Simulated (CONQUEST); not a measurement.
Zr3O:

```
CELL_PARAMETERS angstrom
5.18500 0.00000 0.00000
0.00000 5.61720 0.00000
0.00000 0.00000 9.72928
ATOMIC_POSITIONS crystal
Zr 0.50000 0.16670 0.50000
Zr 0.50000 0.66670 0.00000
Zr 0.00000 0.33335 0.66665
Zr 0.00000 0.83335 0.16665
Zr 0.50000 0.16665 0.16665
Zr 0.50000 0.66665 0.66665
Zr 0.00000 0.33330 0.00000
Zr 0.00000 0.83330 0.50000
Zr 0.50000 0.16665 0.83335
Zr 0.50000 0.66665 0.33335
Zr 0.00000 0.33335 0.33335
Zr 0.00000 0.83335 0.83335
O 0.75000 0.00000 0.66667
O 0.75000 0.50000 0.16667
O 0.25000 0.00000 0.33333
O 0.25000 0.50000 0.83333
```

| Property | Result |
| --- | --- |
| Program | CONQUEST 1.3 |
| Task | single point |
| Functional | PBEsol |
| Potentials or basis | PseudoDojo NC PBEsol, DZP, grid cutoff 150 Ha |
| k mesh | 5 × 5 × 3 |
| Occupations | fermi-dirac, width 0.05 eV |
| Spin | no spin polarisation |

On this cell: pressure -1.1 GPa; largest force 0.483 eV/Å; band gap on the k mesh none (metal or under the smearing width).

The same run follows on a disturbed copy (atoms moved at random, drawn with an rms of 0.05 Å):

```xyz
16
Lattice="5.1850 0.0000 0.0000 0.0000 5.6172 0.0000 0.0000 0.0000 9.7293" Properties=species:S:1:pos:R:3 pbc="T T T"
Zr    2.6639    0.9462    4.8851
Zr    2.6639    3.7548    0.0204
Zr    5.1753    1.8729    6.5102
Zr    5.1753    4.6815    1.6456
Zr    2.5687    0.9200    1.5725
Zr    2.5687    3.7286    6.4371
Zr    5.1718    1.8621    0.0251
Zr    5.1718    4.6707    4.8897
Zr    2.6044    0.9580    8.1153
Zr    2.6044    3.7666    3.2506
Zr    0.0349    1.8624    3.2411
Zr    0.0349    4.6710    8.1058
O     3.8399    0.0025    6.5266
O     3.8399    2.8111    1.6619
O     1.3071    0.0016    3.2192
O     1.3071    2.8102    8.0838
```

Q: What does the disturbed cell give?

A: The energy (extrapolated to zero smearing) moves by +12.6 meV/atom; pressure -1.0 GPa; largest force 1.073 eV/Å; band gap on the k mesh none (metal or under the smearing width).

Forces on the atoms (eV/Å):
```
Zr  -0.737 -0.593 -0.505
Zr  -0.737 -0.593 -0.505
Zr   0.084 -0.319  0.348
Zr   0.084 -0.319  0.348
Zr   0.240  0.439  0.845
Zr   0.240  0.439  0.845
Zr   0.284  0.635 -0.175
Zr   0.284  0.635 -0.175
Zr  -0.186  0.183 -0.444
Zr  -0.186  0.183 -0.444
Zr  -0.294 -0.115 -0.370
Zr  -0.294 -0.115 -0.370
O    0.574 -0.202 -0.120
O    0.574 -0.202 -0.120
O    0.023 -0.022  0.422
O    0.023 -0.022  0.422
```

Stress tensor (GPa, compression positive):
```
-0.50 -0.36 -0.19
-0.36 -1.16 -0.57
-0.19 -0.57 -1.34
```

Caveats: the box holds several primitive cells, so bands are folded and the points are those of the box's own zone; the cell's inner coordinates are idealised or old, which leaves forces on the atoms; the basis of atomic orbitals isn't converged, which shifts pressures, moduli and gaps.

Cost: of two timed runs behind this (PBEsol single point), the shorter took 5.3 min of wall time and the longer 6.5 min, on one thread of Intel Xeon 6975P-C (Granite Rapids). Launch command: `OMP_NUM_THREADS=1 Conquest`. The hosts were shared with other jobs, which can slow a run.
